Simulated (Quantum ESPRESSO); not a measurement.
# CaS (Oldhamite) (Fm-3m) in Quantum ESPRESSO: further runs

The runs below take CaS (Oldhamite) through band structure, single point, equation of state, with PBEsol, LDA.

All numbers are computed with Quantum ESPRESSO 7.5; they aren't measurements. Logs are shortened: lines on timing, memory, paths and dates and some standing lists are left out, and cuts for length are marked.

### 1 The crystal as given

It takes space group Fm-3m (No. 225, cubic). The conventional cell has a = 5.686 Å, b = 5.686 Å, c = 5.686 Å, α = 90.00°, β = 90.00°, γ = 90.00°. Ca (site symmetry m-3m) is surrounded by 6 S at 2.84 Å. S (site symmetry m-3m) has 6 Ca at 2.84 Å as nearest neighbours.

### 2 Band structure, PBEsol

pw.in reads:

```
&CONTROL
  calculation = 'scf'
  prefix = 'pwscf'
  outdir = './tmp'
  pseudo_dir = './pseudo'
  tprnfor = .true.
  tstress = .true.
  disk_io = 'low'
/
&SYSTEM
  ibrav = 0
  nat = 2
  ntyp = 2
  ecutwfc = 45
  ecutrho = 360
  nbnd = 14
  occupations = 'smearing'
  smearing = 'fd'
  degauss = 0.00367493
/
&ELECTRONS
  conv_thr = 4d-10
  electron_maxstep = 120
  mixing_beta = 0.5
/
ATOMIC_SPECIES
Ca    40.0780 ca_pbesol_v1.uspp.F.UPF
S     32.0600 s_pbesol_v1.4.uspp.F.UPF
CELL_PARAMETERS angstrom
   0.0000000000    2.8430000000    2.8430000000
   2.8430000000    0.0000000000    2.8430000000
   2.8430000000    2.8430000000    0.0000000000
ATOMIC_POSITIONS crystal
Ca     0.0000000000    0.0000000000    0.0000000000
S      0.5000000000    0.5000000000    0.5000000000
K_POINTS automatic
8 8 8 0 0 0
```

bands.in reads:

```
&CONTROL
  calculation = 'bands'
  prefix = 'pwscf'
  outdir = './tmp'
  pseudo_dir = './pseudo'
  disk_io = 'low'
  verbosity = 'high'
/
&SYSTEM
  ibrav = 0
  nat = 2
  ntyp = 2
  ecutwfc = 45
  ecutrho = 360
  nbnd = 14
  occupations = 'smearing'
  smearing = 'fd'
  degauss = 0.00367493
/
&ELECTRONS
  conv_thr = 1d-08
  electron_maxstep = 120
  mixing_beta = 0.5
  diago_full_acc = .true.
  startingwfc = 'random'
/
ATOMIC_SPECIES
Ca    40.0780 ca_pbesol_v1.uspp.F.UPF
S     32.0600 s_pbesol_v1.4.uspp.F.UPF
CELL_PARAMETERS angstrom
   0.0000000000    2.8430000000    2.8430000000
   2.8430000000    0.0000000000    2.8430000000
   2.8430000000    2.8430000000    0.0000000000
ATOMIC_POSITIONS crystal
Ca     0.0000000000    0.0000000000    0.0000000000
S      0.5000000000    0.5000000000    0.5000000000
K_POINTS crystal
60
 0.0000000000  0.0000000000  0.0000000000 1
 0.0625000000  0.0000000000  0.0625000000 1
 0.1250000000  0.0000000000  0.1250000000 1
 0.1875000000  0.0000000000  0.1875000000 1
 0.2500000000  0.0000000000  0.2500000000 1
 0.3125000000  0.0000000000  0.3125000000 1
 0.3750000000  0.0000000000  0.3750000000 1
 0.4375000000  0.0000000000  0.4375000000 1
 0.5000000000  0.0000000000  0.5000000000 1
 0.5000000000  0.0625000000  0.5625000000 1
 0.5000000000  0.1250000000  0.6250000000 1
 0.5000000000  0.1875000000  0.6875000000 1
 0.5000000000  0.2500000000  0.7500000000 1
 0.4375000000  0.3125000000  0.7500000000 1
 0.3750000000  0.3750000000  0.7500000000 1
 0.3375000000  0.3375000000  0.6750000000 1
 0.3000000000  0.3000000000  0.6000000000 1
 0.2625000000  0.2625000000  0.5250000000 1
 0.2250000000  0.2250000000  0.4500000000 1
 0.1875000000  0.1875000000  0.3750000000 1
 0.1500000000  0.1500000000  0.3000000000 1
 0.1125000000  0.1125000000  0.2250000000 1
 0.0750000000  0.0750000000  0.1500000000 1
 0.0375000000  0.0375000000  0.0750000000 1
 0.0000000000  0.0000000000  0.0000000000 1
 0.0625000000  0.0625000000  0.0625000000 1
 0.1250000000  0.1250000000  0.1250000000 1
 0.1875000000  0.1875000000  0.1875000000 1
 0.2500000000  0.2500000000  0.2500000000 1
 0.3125000000  0.3125000000  0.3125000000 1
 0.3750000000  0.3750000000  0.3750000000 1
 0.4375000000  0.4375000000  0.4375000000 1
 0.5000000000  0.5000000000  0.5000000000 1
 0.5250000000  0.4500000000  0.5250000000 1
 0.5500000000  0.4000000000  0.5500000000 1
 0.5750000000  0.3500000000  0.5750000000 1
 0.6000000000  0.3000000000  0.6000000000 1
 0.6250000000  0.2500000000  0.6250000000 1
 0.5833333333  0.2500000000  0.6666666667 1
 0.5416666667  0.2500000000  0.7083333333 1
 0.5000000000  0.2500000000  0.7500000000 1
 0.5000000000  0.2857142857  0.7142857143 1
 0.5000000000  0.3214285714  0.6785714286 1
 0.5000000000  0.3571428571  0.6428571429 1
 0.5000000000  0.3928571429  0.6071428571 1
 0.5000000000  0.4285714286  0.5714285714 1
 0.5000000000  0.4642857143  0.5357142857 1
 0.5000000000  0.5000000000  0.5000000000 1
 0.4821428571  0.4821428571  0.5357142857 1
 0.4642857143  0.4642857143  0.5714285714 1
 0.4464285714  0.4464285714  0.6071428571 1
 0.4285714286  0.4285714286  0.6428571429 1
 0.4107142857  0.4107142857  0.6785714286 1
 0.3928571429  0.3928571429  0.7142857143 1
 0.3750000000  0.3750000000  0.7500000000 1
 0.6250000000  0.2500000000  0.6250000000 1
 0.5937500000  0.1875000000  0.5937500000 1
 0.5625000000  0.1250000000  0.5625000000 1
 0.5312500000  0.0625000000  0.5312500000 1
 0.5000000000  0.0000000000  0.5000000000 1
```

Potentials or basis: GBRV 1.5 PBEsol.

Command:

```sh
$ OMP_NUM_THREADS=1 mpirun -n 2 pw.x -nk 2 -in pw.in > pw.out
$ OMP_NUM_THREADS=1 mpirun -n 2 pw.x -nk 2 -in bands.in > bands.out
```

pw.out:

```text
This program is part of the open-source Quantum ESPRESSO suite
     for quantum simulation of materials; please cite
[... 13 lines left out ...]
     --------------------
     sticks:   dense  smooth     PW     G-vecs:    dense   smooth      PW
     Sum        1417     721    211                35749    12627    2109

     Using Slab Decomposition

     bravais-lattice index     =            0
     lattice parameter (alat)  =       7.5979  a.u.
     unit-cell volume          =     310.1396 (a.u.)^3
     number of atoms/cell      =            2
     number of atomic types    =            2
     number of electrons       =        16.00
     number of Kohn-Sham states=           14
     kinetic-energy cutoff     =      45.0000  Ry
     charge density cutoff     =     360.0000  Ry
     scf convergence threshold =      4.0E-10
     mixing beta               =       0.5000
     number of iterations used =            8  plain     mixing
     Exchange-correlation= SLA  PW   PSX  PSC
                           (   1   4  10   8   0   0   0)

     celldm(1)=   7.597850  celldm(2)=   0.000000  celldm(3)=   0.000000
     celldm(4)=   0.000000  celldm(5)=   0.000000  celldm(6)=   0.000000

     crystal axes: (cart. coord. in units of alat)
               a(1) = (   0.000000   0.707107   0.707107 )
               a(2) = (   0.707107   0.000000   0.707107 )
               a(3) = (   0.707107   0.707107   0.000000 )

     reciprocal axes: (cart. coord. in units 2 pi/alat)
               b(1) = ( -0.707107  0.707107  0.707107 )
               b(2) = (  0.707107 -0.707107  0.707107 )
               b(3) = (  0.707107  0.707107 -0.707107 )

     PseudoPot. # 1 for Ca read from file:
     ca_pbesol_v1.uspp.F.UPF
     Pseudo is Ultrasoft + core correction, Zval = 10.0
     Generated by new atomic code, or converted to UPF format
     Using radial grid of  845 points,  6 beta functions with:
                l(1) =   0
                l(2) =   0
                l(3) =   1
                l(4) =   1
                l(5) =   2
                l(6) =   2
     Q(r) pseudized with  8 coefficients,  rinner =    1.500   1.500   1.500
                                                       1.500   1.500

     PseudoPot. # 2 for S  read from file:
     s_pbesol_v1.4.uspp.F.UPF
     Pseudo is Ultrasoft + core correction, Zval =  6.0
     Generated by new atomic code, or converted to UPF format
     Using radial grid of  907 points,  6 beta functions with:
                l(1) =   0
                l(2) =   0
                l(3) =   1
                l(4) =   1
                l(5) =   2
                l(6) =   2
     Q(r) pseudized with  8 coefficients,  rinner =    1.300   1.300   1.300
                                                       1.300   1.300

     atomic species   valence    mass     pseudopotential
     Ca               10.00    40.07800     Ca( 1.00)
     S                 6.00    32.06000     S ( 1.00)

     48 Sym. Ops., with inversion, found

   Cartesian axes

     site n.     atom                  positions (alat units)
         1        Ca     tau(   1) = (   0.0000000   0.0000000   0.0000000  )
         2        S      tau(   2) = (   0.7071068   0.7071068   0.7071068  )

     number of k points=    29  Fermi-Dirac smearing, width (Ry)=  0.0037
                       cart. coord. in units 2pi/alat
        k(    1) = (   0.0000000   0.0000000   0.0000000), wk =   0.0039062
        k(    2) = (   0.0883883   0.0883883  -0.0883883), wk =   0.0312500
        k(    3) = (   0.1767767   0.1767767  -0.1767767), wk =   0.0312500
        k(    4) = (   0.2651650   0.2651650  -0.2651650), wk =   0.0312500
        k(    5) = (  -0.3535534  -0.3535534   0.3535534), wk =   0.0156250
        k(    6) = (   0.1767767   0.0000000   0.0000000), wk =   0.0234375
[... 21 lines left out ...]
        k(   28) = (  -0.7071068   0.1767767  -0.0000000), wk =   0.0468750
        k(   29) = (  -0.7071068   0.3535534   0.0000000), wk =   0.0234375

[... 55 lines left out ...]

   -32.9932 -14.1717 -14.0881 -14.0674  -4.8013   3.7231   5.0625   5.0787
    10.4173  10.9980  11.6035  11.7551  12.8037  13.2830

          k = 0.0000-0.1768 0.1768 (  1564 PWs)   bands (ev):

   -32.9974 -14.1183 -14.0764 -14.0625  -5.0724   4.5960   5.4332   5.5376
    10.2220  10.4586  10.7389  10.9730  12.0496  12.0704

          k = 0.3536 0.0000 0.0000 (  1587 PWs)   bands (ev):

   -32.9938 -14.1377 -14.0864 -14.0864  -4.9210   3.9841   5.4486   5.4486
     8.9920  11.0941  11.1167  11.8648  11.8648  14.3649

          k = 0.4419 0.0884-0.0884 (  1582 PWs)   bands (ev):

   -32.9904 -14.1699 -14.0973 -14.0938  -4.7607   3.6636   5.0379   5.2300
     9.0547  11.5532  11.7630  12.3723  12.3941  14.3818

          k =-0.1768-0.5303 0.5303 (  1586 PWs)   bands (ev):

   -32.9878 -14.1928 -14.1150 -14.0934  -4.6067   3.4927   4.4929   4.9842
     9.7122  12.2573  12.3866  12.5307  12.7355  13.5519

          k =-0.0884-0.4419 0.4419 (  1574 PWs)   bands (ev):

   -32.9875 -14.1934 -14.1293 -14.0856  -4.5519   3.4261   4.3185   4.8479
    10.7409  11.6142  12.0281  12.3847  13.5401  13.7440

          k = 0.0000-0.3536 0.3536 (  1576 PWs)   bands (ev):

   -32.9898 -14.1843 -14.1188 -14.0748  -4.6340   3.4700   4.6114   4.8794
    11.0656  11.4240  11.5788  11.9978  13.0451  14.1664

          k = 0.5303-0.0000 0.0000 (  1600 PWs)   bands (ev):

   -32.9882 -14.1772 -14.1046 -14.1046  -4.7407   3.6324   5.2352   5.2352
     8.4297  11.4374  11.7829  12.6626  12.6626  13.4473

          k =-0.0884-0.6187 0.6187 (  1590 PWs)   bands (ev):

   -32.9865 -14.1836 -14.1206 -14.1066  -4.6743   3.6850   4.8178   5.1142
     8.6948  11.8120  12.3379  12.6191  12.6909  12.8482

          k = 0.0000-0.5303 0.5303 (  1580 PWs)   bands (ev):

   -32.9862 -14.1679 -14.1533 -14.0988  -4.5962   3.9069   4.0769   4.9533
     9.5742  12.2764  12.3893  12.4177  12.5792  13.4164

          k =-0.7071 0.0000 0.0000 (  1588 PWs)   bands (ev):

   -32.9859 -14.1903 -14.1121 -14.1121  -4.7018   3.6639   5.1712   5.1712
     8.2259  11.5804  11.9017  12.7771  12.7910  12.7910

          k = 0.3536 0.1768 0.0000 (  1576 PWs)   bands (ev):

   -32.9926 -14.1607 -14.0959 -14.0758  -4.8162   3.7956   5.1238   5.1269
     9.7080  11.2418  11.6780  11.8153  12.3626  14.0344

          k =-0.2652-0.4419 0.6187 (  1583 PWs)   bands (ev):

   -32.9892 -14.1914 -14.1098 -14.0835  -4.6258   3.4351   4.6537   4.8951
    10.2219  11.8094  12.1124  12.2520  12.8490  14.3938

          k =-0.1768-0.3536 0.5303 (  1570 PWs)   bands (ev):
[... 6 lines left out ...]
   -32.9878 -14.1795 -14.1154 -14.1015  -4.6674   3.6309   4.8513   4.9051
     9.2258  11.6736  12.3441  12.6158  12.6526  13.4722

          k =-0.0884-0.4419 0.6187 (  1588 PWs)   bands (ev):

   -32.9864 -14.1753 -14.1373 -14.1056  -4.5887   3.7724   4.2996   4.7612
     9.9680  11.6431  12.1730  12.6076  12.7027  14.0997

          k = 0.0000-0.3536 0.5303 (  1576 PWs)   bands (ev):

   -32.9870 -14.1759 -14.1417 -14.0957  -4.5704   3.6555   4.2758   4.7454
    10.8763  10.9980  12.0238  12.4929  13.0330  14.6213

          k =-0.7071 0.1768-0.0000 (  1598 PWs)   bands (ev):

   -32.9859 -14.1788 -14.1236 -14.1175  -4.6425   3.7870   4.7637   4.7646
     9.0517  11.7802  12.2892  12.5630  12.7955  13.0547

          k =-0.7071 0.3536 0.0000 (  1604 PWs)   bands (ev):

   -32.9859 -14.1512 -14.1512 -14.1228  -4.5816   4.1662   4.1662   4.4112
    10.7511  10.7511  11.9412  12.4208  12.8000  15.2980

     the Fermi energy is     6.9395 ev

!    total energy              =     -99.17979644 Ry
     estimated scf accuracy    <          2.4E-12 Ry
     smearing contrib. (-TS)   =      -0.00000000 Ry
     internal energy E=F+TS    =     -99.17979644 Ry

     The total energy is F=E-TS. E is the sum of the following terms:
     one-electron contribution =     -27.58837786 Ry
     hartree contribution      =      18.83917500 Ry
     xc contribution           =     -20.22953266 Ry
     ewald contribution        =     -70.20106092 Ry

     convergence has been achieved in   9 iterations

     Forces acting on atoms (cartesian axes, Ry/au):

     atom    1 type  1   force =    -0.00000000    0.00000000    0.00000000
     atom    2 type  2   force =     0.00000000   -0.00000000   -0.00000000

     Total force =     0.000000     Total SCF correction =     0.000000

     Computing stress (Cartesian axis) and pressure

          total   stress  (Ry/bohr**3)                   (kbar)     P=      -16.84
  -0.00011446   0.00000000   0.00000000          -16.84        0.00        0.00
   0.00000000  -0.00011446   0.00000000            0.00      -16.84        0.00
   0.00000000   0.00000000  -0.00011446            0.00        0.00      -16.84

=------------------------------------------------------------------------------=
   JOB DONE.
=------------------------------------------------------------------------------=
```

Wall time 27 s (2 MPI ranks of Arm Neoverse V2, shared host); peak memory 0.22 GiB.

Results:

```yaml
Free_energy: -1349.4099 eV
Pressure: -1.7 GPa
Band_gap_on_the_k_mesh: 2.23 eV, indirect (least direct gap 3.05 eV)
Band_gap_along_the_path: 2.23 eV, indirect (least direct gap 3.05 eV)
```

Levels at the corners of the path, in eV from the valence-band top:
```
point  band 4  band 5  band 6  band 7  band 8  band 9  band 10  band 11  band 12  band 13
    Γ  -20.06  -11.34    0.00    0.00    0.00    4.00     4.09     4.09     4.09     4.72
    X  -20.11  -10.70   -2.33   -0.82   -0.82    2.23     5.59     5.91     6.78     6.80
    W  -20.12  -10.58   -1.83   -1.83   -1.58    4.76     4.76     5.95     6.43     6.80
    K  -20.09  -10.59   -2.09   -1.92   -1.04    3.58     6.28     6.39     6.42     6.58
    Γ  -20.06  -11.34    0.00    0.00    0.00    4.00     4.09     4.09     4.09     4.72
    L  -20.07  -10.50   -3.17   -1.18   -1.18    5.06     6.04     6.18     6.18     8.19
    U  -20.09  -10.59   -2.09   -1.92   -1.04    3.58     6.28     6.39     6.42     6.58
    W  -20.12  -10.58   -1.83   -1.83   -1.58    4.76     4.76     5.95     6.43     6.80
    L  -20.07  -10.50   -3.17   -1.18   -1.18    5.06     6.04     6.18     6.18     8.19
    K  -20.09  -10.59   -2.09   -1.92   -1.04    3.58     6.28     6.39     6.42     6.58
    U  -20.09  -10.59   -2.09   -1.92   -1.04    3.58     6.28     6.39     6.42     6.58
    X  -20.11  -10.70   -2.33   -0.82   -0.82    2.23     5.59     5.91     6.78     6.80
```

[end of part 1 of 2]
